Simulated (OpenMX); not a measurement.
## PbO (Litharge) under changes of volume

One of the cells (19.940 Å³/atom); the others are scaled copies at fixed shape and fractional positions:

```
Pb O
1.0
     3.99000    0.00000    0.00000
     0.00000    3.99000    0.00000
     0.00000    0.00000    5.01000
Pb O
2 2
Direct
  0.50000 0.00000 0.76000
  0.00000 0.50000 0.24000
  0.50000 0.50000 0.00000
  0.00000 0.00000 0.00000
```

```yaml
Program: OpenMX 3.8.5
Functional: PBE
Potentials_or_basis: OpenMX 2013 PBE set, Pb8.0-s3p2d2, O6.0-s2p2, fixed grid of 54 × 54 × 70 points
k_mesh: 7 × 7 × 7
Occupations: fermi-dirac, width 0.05 eV
Spin: no spin polarisation
```

```csv
volume (Å³/atom),energy over the lowest point (meV/atom),gap on the mesh (eV),largest force (eV/Å)
18.744,113.83,1.15,1.832
19.142,81.32,1.20,1.486
19.541,55.01,1.24,1.150
19.940,34.25,1.28,0.856
20.339,18.51,1.31,0.567
20.738,?,?,?
21.136,0.00,1.36,0.064
```

Q: What does the run at 20.738 Å³/atom give?

A: Energy over the lowest point 7.23 meV/atom; gap on the mesh 1.34 eV; largest force 0.312 eV/Å.

Worked out: A Birch-Murnaghan fit of order 3 (a polynomial in V^(-2/3)) to the other rows has no minimum within the range. It gives 7.24 meV/atom at 20.738 Å³/atom, against the run's 7.23. A parabola through the other rows of the gap, of slope 1.28 eV per unit of ln V there, gives 1.34 eV, against the run's 1.34.

Energies are extrapolated to zero smearing.

Caveats: the basis has few d functions beyond the semicore shells, which can make volumes several per cent too large; spin-orbit coupling is left out, which as a rule narrows the gap of such compounds by several tenths of an eV; an odd mesh through Γ misses points on the zone boundary, where band edges often lie; the basis of atomic orbitals isn't converged, which shifts pressures, moduli and gaps; forces of over 1 eV/Å show positions far from the minimum, so gaps and moduli don't describe the material at rest (some runs).

Timing: 7 timed runs behind this (PBE single point; inputs of 4 atoms) took 2.7 to 3.5 min of wall time each (median 3 min), on one thread of Intel Xeon 6975P-C (Granite Rapids). Launch command: `openmx PbO.dat -nt 1 > PbO.std`. The hosts were shared with other jobs.
